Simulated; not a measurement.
All-electron card of AlCr2B2

```yaml
crystal:
  lattice:
    - [1.46865, -5.52565, 0.00000]
    - [1.46865, 5.52565, 0.00000]
    - [0.00000, 0.00000, 2.96750]
  atoms:
    - { symbol: Al, position: [0.50000, 0.50000, 0.50000] }
    - { symbol: Cr, position: [0.85314, 0.14686, 0.00000] }
    - { symbol: Cr, position: [0.14686, 0.85314, 0.00000] }
    - { symbol: B, position: [0.70599, 0.29401, 0.50000] }
    - { symbol: B, position: [0.29401, 0.70599, 0.50000] }
```

Atom numbers follow the list: Al1, Cr2, Cr3, B4, B5.

The cell comes from COD entry 4343334, which wasn't checked; take it as a given geometry.

Methods: DFT, PBE, all-electron LAPW, scalar-relativistic; DFT, PBE, PAW with the program's default frozen-core files, scalar-relativistic.

For LAPW: a Γ-centred 11×11×10 k mesh, Fermi–Dirac smearing of 0.05 eV, basis error target 1 meV/atom, spin-polarised from start moments Cr2 3, Cr3 3 μB (the moments died away, and the run ended non-magnetic). PAW takes a cutoff of 420 eV at this cell. The runs share mesh, smearing and spin set-up. Values come from LAPW unless marked.

```
Largest force   : 0.0152 Ry/bohr on Cr2
Volume per atom : 9.63 Å³
```

(1) Predict this quantity. Pressure at this cell.

(2) Give the computed value. Bader charges (from the PAW run).

(3) Stress xx, yy, zz (compression positive): what does the calculation give?

(4) Give the computed value. Band gap.

(5) Predict this quantity. Density of states at the Fermi level (0.2 eV bin).

(6) Predict this quantity. Löwdin charges (with 0.14 e of the cell spilling out of the atomic basis, so their sizes and signs hang on that basis).

Answers

(1) -4.57 GPa.

(2) Al1 +1.47, Cr2 +0.35, B4 -1.08 e.

(3) -4.02, -3.45, -6.23 GPa.

(4) none: bands cross the Fermi level, a metal.

(5) 2.65 states/eV per cell.

(6) Al1 0.18, Cr2 0.40, B4 -0.42 e.

Of two timed runs behind this (inputs of 5 atoms), the shorter needed 57 s of wall time and the longer 2.8 min, on 2 threads (processor not recorded). The program was a development build.
